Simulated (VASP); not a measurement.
# FeNi (P4/mmm) in VASP: a series of runs

The runs below take FeNi through single point, relaxation of cell and atoms, with PBE.

Program: VASP 6.6.1. These are calculated values, not measurements. Logs are shortened: lines on timing, memory, paths and dates and some standing lists are left out, and cuts for length are marked.

## (1) Starting point

Symmetry: P4/mmm, No. 123, tetragonal system. The conventional cell has a = 2.515 Å, b = 2.515 Å, c = 3.588 Å, α = 90.00°, β = 90.00°, γ = 90.00°. Around Fe (site symmetry 4/mmm) lie 4 Fe at 2.52 Å and 8 Ni at 2.53 Å. Ni (site symmetry 4/mmm) is surrounded by 4 Ni at 2.52 Å and 8 Fe at 2.53 Å.

The cell is a database's computed one.

## (2) Single point, PBE, collinear spin, typed start

Input file INCAR:

```
ALGO = Normal
EDIFF = 1E-7
ENCUT = 520
GGA = PE
ISIF = 2
ISMEAR = 0
ISPIN = 2
LASPH = True
LCHARG = False
LMAXMIX = 4
LORBIT = 11
LREAL = False
LWAVE = False
MAGMOM = 2.93 0.8
NBANDS = 20
NELM = 150
PREC = Accurate
SIGMA = 0.1
```

Input file KPOINTS:

```
k-points
0
Gamma
  6 6 6
```

Input file POSCAR:

```
FeNi
1.0
    2.5151900100      0.0000000000      0.0000000000
    0.0000000000      2.5151900100      0.0000000000
    0.0000000000      0.0000000000      3.5877542364
Fe Ni
1 1
Direct
    0.0000000000      0.0000000000      0.0000000000
    0.5000000000      0.5000000000      0.5000000000
```

Potentials or basis: VASP PAW PBE potentials, release 64 (Fe, Ni).

On the command line:

```bash
$ cat potpaw_PBE.64/Fe/POTCAR potpaw_PBE.64/Ni/POTCAR > POTCAR
$ mpirun -np 1 vasp_std > vasp.out
```

OUTCAR:

```text
EDIFF = 1E-7
   ENCUT = 520
   GGA = PE
   ISIF = 2
   ISMEAR = 0
   ISPIN = 2
   LASPH = True
   LORBIT = 11
   LREAL = False
   NELM = 150
   PREC = Accurate

 ion  position               nearest neighbor table
   1  0.000  0.000  0.000-   2 2.53   2 2.53   2 2.53   2 2.53   2 2.53   2 2.53   2 2.53   2 2.53

   2  0.500  0.500  0.500-   1 2.53   1 2.53   1 2.53   1 2.53   1 2.53   1 2.53   1 2.53   1 2.53

  LATTYP: Found a simple tetragonal cell.
 ALAT       =     2.5151900100
 C/A-ratio  =     1.4264346718

  Lattice vectors:

 A1 = (   2.5151900100,   0.0000000000,   0.0000000000)
 A2 = (   0.0000000000,   2.5151900100,   0.0000000000)
 A3 = (   0.0000000000,   0.0000000000,   3.5877542364)

Analysis of symmetry for initial positions (statically):
=====================================================================
 Subroutine PRICEL returns:
 Original cell was already a primitive cell.

 Routine SETGRP: Setting up the symmetry group for a
 simple tetragonal supercell.

 Subroutine GETGRP returns: Found 16 space group operations
 (whereof 16 operations were pure point group operations)
 out of a pool of 16 trial point group operations.

The static configuration has the point symmetry D_4h.

Analysis of symmetry for dynamics (positions and initial velocities):
=====================================================================
 Subroutine PRICEL returns:
 Original cell was already a primitive cell.

 Routine SETGRP: Setting up the symmetry group for a
 simple tetragonal supercell.

 Subroutine GETGRP returns: Found 16 space group operations
 (whereof 16 operations were pure point group operations)
 out of a pool of 16 trial point group operations.

The dynamic configuration has the point symmetry D_4h.

Analysis of structural, dynamic, and magnetic symmetry:
=====================================================================
 Subroutine PRICEL returns:
 Original cell was already a primitive cell.

 Routine SETGRP: Setting up the symmetry group for a
 simple tetragonal supercell.

 Subroutine GETGRP returns: Found 16 space group operations
 (whereof 16 operations were pure point group operations)
 out of a pool of 16 trial point group operations.

The overall configuration has the point symmetry D_4h.

 Subroutine INISYM returns: Found 16 space group operations
 (whereof 16 operations are pure point group operations),
 and found     1 'primitive' translations

----------------------------------------------------------------------------------------

                                     Primitive cell

  volume of cell :      22.6968

  direct lattice vectors                    reciprocal lattice vectors
     2.515190010  0.000000000  0.000000000     0.397584276  0.000000000  0.000000000
     0.000000000  2.515190010  0.000000000     0.000000000  0.397584276  0.000000000
     0.000000000  0.000000000  3.587754236     0.000000000  0.000000000  0.278725892

  length of vectors
     2.515190010  2.515190010  3.587754236     0.397584276  0.397584276  0.278725892

  position of ions in fractional coordinates (direct lattice)
     0.000000000  0.000000000  0.000000000
     0.500000000  0.500000000  0.500000000

  ion indices of the primitive-cell ions
   primitive index   ion index
                 1           1
                 2           2

----------------------------------------------------------------------------------------

 KPOINTS: k-points

Automatic generation of k-mesh.
 Grid dimensions read from file:
 generate k-points for:    6    6    6

 Generating k-lattice:

  Cartesian coordinates                     Fractional coordinates (reciprocal lattice)
     0.066264046  0.000000000  0.000000000     0.166666667  0.000000000  0.000000000
     0.000000000  0.066264046  0.000000000     0.000000000  0.166666667  0.000000000
     0.000000000  0.000000000  0.046454315     0.000000000  0.000000000  0.166666667

  Length of vectors
     0.066264046  0.066264046  0.046454315

  Shift w.r.t. Gamma in fractional coordinates (k-lattice)
     0.000000000  0.000000000  0.000000000

 Subroutine IBZKPT returns following result:
 ===========================================

 Found     40 irreducible k-points:

 Following reciprocal coordinates:
            Coordinates               Weight
  0.000000  0.000000  0.000000      1.000000
  0.166667  0.000000  0.000000      4.000000
  0.333333  0.000000  0.000000      4.000000
  0.500000  0.000000  0.000000      2.000000
  0.166667  0.166667  0.000000      4.000000
  0.333333  0.166667  0.000000      8.000000
[... 16 lines left out ...]
  0.333333  0.000000  0.333333      8.000000
  0.500000  0.000000  0.333333      4.000000
 [... further k-points ...]
   k-points           NKPTS =     40   k-points in BZ     NKDIM =     40   number of bands    NBANDS=     20
   number of dos      NEDOS =    301   number of ions     NIONS =      2
   total plane-waves  NPLWV =  11200
   dimension x,y,z NGX =    20 NGY =   20 NGZ =   28
   dimension x,y,z NGXF=    40 NGYF=   40 NGZF=   56
   ions per type =               1   1
   NGX,Y,Z   is equivalent  to a cutoff of  13.22, 13.22, 12.97 a.u.
   NGXF,Y,Z  is equivalent  to a cutoff of  26.44, 26.44, 25.95 a.u.
 SYSTEM =  unknown system
   PREC   = accura    normal or accurate (medium, high low for compatibility)
   ISTART =      0    job   : 0-new  1-cont  2-samecut
   ICHARG =      2    charge: 1-file 2-atom 10-const
   ISPIN  =      2    spin polarized calculation?
   LNONCOLLINEAR =      F non collinear calculations
   LSORBIT =      F    spin-orbit coupling
   LASPH  =      T    aspherical Exc in radial PAW
   ENCUT  =  520.0 eV  38.22 Ry    6.18 a.u.   4.68  4.68  6.67*2*pi/ulx,y,z
   NELM   =    150;   NELMIN=  2; NELMDL= -5     # of ELM steps
   EDIFF  = 0.1E-06   stopping-criterion for ELM
   LREAL  =      F    real-space projection
   EDIFFG = 0.1E-05   stopping-criterion for IOM
   NSW    =      0    number of steps for IOM
   IBRION =     -1    ionic relax: 0-MD 1-quasi-New 2-CG
   NFREE  =      0    steps in history (QN), initial steepest desc. (CG)
   ISIF   =      2    stress and relaxation
   ISYM   =      2    0-nonsym 1-usesym 2-fastsym
   POTIM  = 0.5000    time-step for ionic-motion
   TEBEG  =    0.0;   TEEND  =   0.0 temperature during run
   PSTRESS=    0.0 pullay stress
   NELECT =      18.0000    total number of electrons
   NUPDOWN=      -1.0000    fix difference up-down
   EMIN   =  10.00;   EMAX   =-10.00  energy-range for DOS
   EFERMI =   0.00;   METHOD = LEGACY
   ISMEAR =     0;   SIGMA  =   0.10  broadening in eV -4-tet -1-fermi 0-gaus
   EFERMI_NEDOS =   21; number of points for ismear=-14 and -15
   IALGO  =     38    algorithm
   IMIX   =      4    mixing-type and parameters
     AMIX     =   0.40;   BMIX     =  1.00
     AMIX_MAG =   1.60;   BMIX_MAG =  1.00
  volume/ion in A,a.u.               =      11.35        76.58
  Fermi-wavevector in a.u.,A,eV,Ry     =   1.515343  2.863583 31.242568  2.296264
  Thomas-Fermi vector in A             =   2.624879
   LORBIT       =     11    0 simple, 1 ext, 2 COOP (PROOUT), +10 PAW based schemes
   GGA     = PE    functional components
   LHFCALC =     F    Hartree Fock is set to
   AEXX    =    0.0000 exact exchange contribution
   IVDW    =     0    specifies the selected vdW correction
   LEPSILON=     F    determine dielectric tensor
   LRPA    =     F    only Hartree local field effects (RPA)
 spin polarized calculation
 Gauss-broadening in eV      SIGMA  =   0.10
  energy-cutoff  :      520.00
  volume of cell :       22.70
 maximum number of plane-waves:       625
 NGX is ok and might be reduce to    20
   NGX =  9   NGY =  9   NGZ = 13

 number of electron      17.9999995 magnetization       3.3377296

 Free energy of the ion-electron system (eV)
  ---------------------------------------------------
  ext. energy  EPLUGINS =         0.00000000
  ---------------------------------------------------
  free energy    TOTEN  =       -13.84724676 eV

  energy without entropy =      -13.83617254  energy(sigma->0) =      -13.84170965

 E-fermi :   7.4732     XC(G=0): -13.0588

 val. band max:        7.4662318082   @ k =   0.3333   0.1667   0.5000
 cond. band min:       7.4743102434   @ k =   0.3333   0.1667   0.3333
 fundamental gap:      0.0080784352
 Fermi energy:         7.4732156121

 spin component 1

 k-point     1 :       0.0000    0.0000    0.0000
  band No.  band energies     occupation
      1      -1.2908      1.00000
      2       2.4361      1.00000
      3       3.1145      1.00000
      4       4.9285      1.00000
      5       4.9371      1.00000
      6       4.9371      1.00000
[... 12 lines left out ...]
     19      34.1316      0.00000
     20      34.3007      0.00000
[... 507 lines left out ...]
 k-point    24 :       0.5000    0.0000    0.3333
  band No.  band energies     occupation
      1       2.4723      1.00000
      2       2.7980      1.00000
      3       4.5632      1.00000
      4       4.8030      1.00000
      5       4.9082      1.00000
      6       5.0810      1.00000
[... 12 lines left out ...]
     19      30.6939      0.00000
     20      31.5108      0.00000

 [... further k-points ...]

 spin component 2

 k-point     1 :       0.0000    0.0000    0.0000
  band No.  band energies     occupation
      1      -1.1915      1.00000
      2       3.5969      1.00000
      3       4.2946      1.00000
      4       6.1976      1.00000
      5       6.1976      1.00000
      6       6.5773      1.00000
[... 12 lines left out ...]
     19      34.4271      0.00000
     20      34.5478      0.00000
[... 507 lines left out ...]
 k-point    24 :       0.5000    0.0000    0.3333
  band No.  band energies     occupation
      1       3.4247      1.00000
      2       3.5621      1.00000
      3       5.6973      1.00000
      4       6.0883      1.00000
      5       6.3926      1.00000
      6       6.4181      1.00000
[... 12 lines left out ...]
     19      30.8592      0.00000
     20      32.0918      0.00000

 [... further k-points ...]

------------------------ aborting loop because EDIFF is reached ----------------------------------------

  FORCE on cell =-STRESS in cart. coord.  units (eV):
  Direction    XX          YY          ZZ          XY          YZ          ZX
  --------------------------------------------------------------------------------------
  -------------------------------------------------------------------------------------
  Total       -0.0182052     -0.0182052      0.0096170      0.0000000      0.0000000      0.0000000
  in kB       -1.2851177     -1.2851177      0.6788655      0.0000000      0.0000000      0.0000000
  external PRESSURE =      -0.6304566 kB  Pullay stress =       0.0000000 kB

 VOLUME and BASIS-vectors are now :
 -----------------------------------------------------------------------------
  energy-cutoff  :      520.00
  volume of cell :       22.70
      direct lattice vectors                 reciprocal lattice vectors
     2.515190010  0.000000000  0.000000000     0.397584276  0.000000000  0.000000000
     0.000000000  2.515190010  0.000000000     0.000000000  0.397584276  0.000000000
     0.000000000  0.000000000  3.587754236     0.000000000  0.000000000  0.278725892

 POSITION                                       TOTAL-FORCE (eV/Angst)
 -----------------------------------------------------------------------------------
      0.00000      0.00000      0.00000         0.000000      0.000000      0.000000
      1.25760      1.25760      1.79388         0.000000      0.000000      0.000000
 -----------------------------------------------------------------------------------
    total drift:                               -0.000000      0.000000      0.000000

  FREE ENERGIE OF THE ION-ELECTRON SYSTEM (eV)
  ---------------------------------------------------
  free  energy   TOTEN  =       -13.8472467574 eV

  energy  without entropy=      -13.8361725372  energy(sigma->0) =      -13.84170965

 total charge

# of ion       s       p       d       tot
------------------------------------------
    1        0.472   0.499   6.181   7.152
    2        0.512   0.525   8.308   9.345
--------------------------------------------------
tot          0.984   1.024  14.489  16.496

 magnetization (x)

# of ion       s       p       d       tot
------------------------------------------
    1        0.002  -0.020   2.702   2.684
    2       -0.028  -0.060   0.749   0.661
--------------------------------------------------
tot         -0.027  -0.080   3.451   3.344
```

Run time: 39 s. Hardware: 1 thread of Intel Xeon Platinum 8259CL at 2.50GHz (Skylake/Cascade Lake), shared host; peak memory 0.16 GiB.

What came out:

| Item | Value |
| --- | --- |
| Free energy | -13.8472 eV |
| Pressure | -0.1 GPa |
| Band gap on the k mesh | none (metal or under the smearing width) |
| Net moment | 3.34 μB per cell |
| Site moments | Fe +2.68; Ni +0.66 μB |
| Valence electrons inside the program's atomic spheres | Fe 7.15; Ni 9.35 |

Stress tensor (GPa, compression positive):
```
-0.13  0.00  0.00
 0.00 -0.13  0.00
 0.00  0.00  0.07
```

Caveat: the k mesh is coarse (spacing up to 0.42 Å⁻¹), so the values aren't converged.

## (3) Relaxation of cell and atoms, PBE, collinear spin, typed start

This run uses another cell than the first one, of 11.14 Å³/atom, 0.982 times its volume.

Input file INCAR:

```
ALGO = Normal
EDIFF = 1E-6
EDIFFG = -0.04
ENCUT = 600
GGA = PE
IBRION = 2
ISIF = 3
ISMEAR = 0
ISPIN = 2
LASPH = T
LCHARG = F
LMAXMIX = 4
LORBIT = 11
LREAL = F
LWAVE = F
MAGMOM = 2.93 0.8
NELM = 150
NSW = 60
PREC = Accurate
SIGMA = 0.1
```

KPOINTS is that of step 2.

Input file POSCAR:

```
FeNi
1.0
    2.5121800000      0.0000000000      0.0000000000
    0.0000000000      2.5121800000      0.0000000000
    0.0000000000      0.0000000000      3.5307590000
Fe Ni
1 1
Direct
    0.0000000000      0.0000000000      0.0000000000
    0.5000000000      0.5000000000      0.5000000000
```

Potentials or basis: VASP PAW PBE potentials, release 64 (Fe, Ni).

On the command line:

```bash
$ cat potpaw_PBE.64/Fe/POTCAR potpaw_PBE.64/Ni/POTCAR > POTCAR
$ mpirun -np 1 vasp_std > vasp.out
```

It took 79 s on 1 thread of Intel Xeon Platinum 8259CL at 2.50GHz (Skylake/Cascade Lake), shared host; peak memory 0.16 GiB.

Results (log left out):

| Property | Result |
| --- | --- |
| Free energy | -13.8462 eV |
| Relaxed volume | 11.35 Å³/atom |
| Relaxed cell | a = 2.519 Å, b = 2.519 Å, c = 3.578 Å, α = 90.00°, β = 90.00°, γ = 90.00° |
| Space group after relaxing (to 0.05 Å) | P4/mmm (No. 123) |
| Energy gained by relaxing | 3.0 meV/atom |
| Ionic steps | 4 |
| Pressure after relaxing | -0.1 GPa |
| Band gap on the k mesh | none (metal or under the smearing width) |
| Net moment | 3.34 μB per cell |
| Site moments | Fe +2.69; Ni +0.66 μB |
| Valence electrons inside the program's atomic spheres | Fe 7.15; Ni 9.35 |

Stress tensor (GPa, compression positive):
```
-0.38  0.00  0.00
 0.00 -0.38  0.00
 0.00  0.00  0.40
```

Step by step:
| step | energy change (eV) | largest force (eV/Å) | pressure (GPa) | volume (Å³) |
| --- | --- | --- | --- | --- |
| 1 | 0.0000 | 0.0000 | 3.48 | 22.28 |
| 2 | -0.0023 | 0.0000 | -2.98 | 23.07 |
| 3 | -0.0054 | 0.0000 | -0.28 | 22.73 |
| 4 | -0.0061 | 0.0000 | -0.12 | 22.70 |

Final structure:
```xyz
2
Lattice="2.5185 0.0000 0.0000 0.0000 2.5185 0.0000 0.0000 0.0000 3.5784" Properties=species:S:1:pos:R:3 pbc="T T T"
Fe    0.0000    0.0000    0.0000
Ni    1.2593    1.2593    1.7892
```

Levels at points of the mesh, in eV from the Fermi level:
Spin up:
```tsv
k point	band 8	band 9	band 10	band 11	band 12	band 13	band 14	band 15
(0.00, 0.00, 0.00)	-1.45	-0.70	-0.48	-0.48	2.34	9.12	14.53	14.53
(0.50, 0.00, 0.00)	-1.76	-1.47	-1.43	0.72	1.29	11.33	11.36	12.28
(0.50, 0.50, 0.00)	-0.49	-0.49	-0.13	2.48	2.48	9.04	9.43	13.94
(0.00, 0.00, 0.50)	-1.72	-1.62	-1.62	-1.14	-1.02	18.71	18.71	19.08
(0.50, 0.00, 0.50)	-0.73	-0.64	-0.60	-0.31	-0.22	5.58	6.08	21.24
(0.50, 0.50, 0.50)	-1.60	-0.69	-0.12	7.68	7.68	7.74	7.74	9.71
```
Spin down:
```tsv
k point	band 3	band 4	band 5	band 6	band 7	band 8	band 9	band 10	band 11	band 12
(0.00, 0.00, 0.00)	-3.19	-1.29	-1.29	-0.88	-0.42	0.38	1.70	1.70	2.14	2.46
(0.50, 0.00, 0.00)	-2.43	-2.12	-1.39	-1.15	-0.90	-0.71	0.89	1.26	1.54	3.48
(0.50, 0.50, 0.00)	-3.22	-3.22	0.39	0.70	1.43	1.43	1.77	2.42	2.56	2.56
(0.00, 0.00, 0.50)	-2.57	-1.62	-1.31	-0.91	-0.91	-0.36	0.31	0.93	0.93	2.06
(0.50, 0.00, 0.50)	-1.59	-1.47	-1.20	-0.53	-0.31	-0.13	0.58	1.50	1.66	1.86
(0.50, 0.50, 0.50)	-2.42	-2.39	-1.47	-1.47	-0.73	0.39	1.25	2.42	8.27	8.27
```

Caveat: the k mesh is coarse (spacing up to 0.42 Å⁻¹), so the values aren't converged.

## (4) Single point, PBE, collinear spin, typed start

This run uses another cell than the first one, of 11.14 Å³/atom, 0.982 times its volume.

Input file INCAR:

```
SYSTEM = FeNi
  PREC = Accurate
  ENCUT = 520
  EDIFF = 1E-7
  ISMEAR = 0
  SIGMA = 0.1
  LREAL = .False.
  LASPH = .True.
  NELM = 150
  ALGO = Normal
  ISIF = 2
  LWAVE = .False.
  LCHARG = .True.
  ISPIN = 2
  MAGMOM = 4 2
  LORBIT = 11
  LMAXMIX = 4
  GGA = PE
  LELF = .True.
  LVHAR = .True.
  NBANDS = 20
```

Input file KPOINTS:

```
regular mesh
0
Gamma
  6 6 6
  0 0 0
```

POSCAR is that of step 3.

On the command line:

```bash
$ cat potpaw_PBE.64/Fe/POTCAR potpaw_PBE.64/Ni/POTCAR > POTCAR
$ mpirun -np 1 vasp_std > vasp.out
```

Run time: 34 s. Hardware: 1 thread of Intel Xeon Platinum 8259CL at 2.50GHz (Skylake/Cascade Lake), shared host; peak memory 0.16 GiB.

It converged, with:

| Item | Value |
| --- | --- |
| Free energy | -13.8408 eV |
| Pressure | 3.5 GPa |
| Band gap on the k mesh | none (metal or under the smearing width) |
| Net moment | 3.32 μB per cell |
| Site moments | Fe +2.66; Ni +0.66 μB |
| Valence electrons inside the program's atomic spheres | Fe 7.19; Ni 9.38 |

Stress tensor (GPa, compression positive):
```
2.54 0.00 0.00
0.00 2.54 0.00
0.00 0.00 5.43
```

Levels at points of the mesh, in eV from the Fermi level:
Spin up:
```csv
k point,band 7,band 8,band 9,band 10,band 11,band 12,band 13,band 14,band 15,band 16
"(0.00, 0.00, 0.00)",-1.56,-1.48,-0.69,-0.45,-0.45,2.54,9.49,14.53,14.53,19.51
"(0.50, 0.00, 0.00)",-2.06,-1.82,-1.48,-1.45,0.71,1.33,11.61,11.63,12.59,13.45
"(0.50, 0.50, 0.00)",-0.73,-0.44,-0.44,-0.09,2.42,2.42,9.13,9.52,14.19,14.73
"(0.00, 0.00, 0.50)",-1.71,-1.71,-1.67,-1.67,-1.12,-1.07,18.84,18.84,19.23,19.23
"(0.50, 0.00, 0.50)",-0.83,-0.70,-0.59,-0.57,-0.34,-0.23,5.73,6.24,21.41,21.48
"(0.50, 0.50, 0.50)",-1.66,-1.63,-0.73,-0.09,7.79,7.79,7.86,7.86,9.77,10.04
```
Spin down:
```tsv
k point	band 5	band 6	band 7	band 8	band 9	band 10	band 11	band 12
(0.00, 0.00, 0.00)	-1.36	-0.88	-0.47	0.42	1.72	1.72	2.14	2.66
(0.50, 0.00, 0.00)	-1.41	-1.21	-0.94	-0.75	0.86	1.25	1.53	3.51
(0.50, 0.50, 0.00)	0.36	0.71	1.47	1.47	1.78	2.42	2.51	2.51
(0.00, 0.00, 0.50)	-1.32	-0.96	-0.96	-0.41	0.35	0.90	0.90	2.06
(0.50, 0.00, 0.50)	-1.28	-0.53	-0.33	-0.14	0.56	1.53	1.68	1.88
(0.50, 0.50, 0.50)	-1.54	-1.54	-0.75	0.36	1.27	2.43	8.39	8.39
```

Caveat: the k mesh is coarse (spacing up to 0.42 Å⁻¹), so the values aren't converged.

## (5) Overview

```csv
task,cell,cutoff (eV),gap on the mesh (eV),pressure (GPa),moment (μB)
single point,"P4/mmm, 11.35 Å³/atom",520,none,-0.1,3.34
relaxation of cell and atoms,relaxed,600,none,-0.1,3.34
single point,"P4/mmm, 11.14 Å³/atom",520,none,3.5,3.32
```

Alike in all rows: level PBE; potentials or basis VASP PAW PBE potentials, release 64 (Fe, Ni); spin collinear, typed start; k mesh 6 × 6 × 6; smearing gaussian 0.1 eV; the mesh is coarse, so values aren't converged.

Caveats: all runs use coarse meshes.

Absolute energies hang on the potentials; compare differences alone.
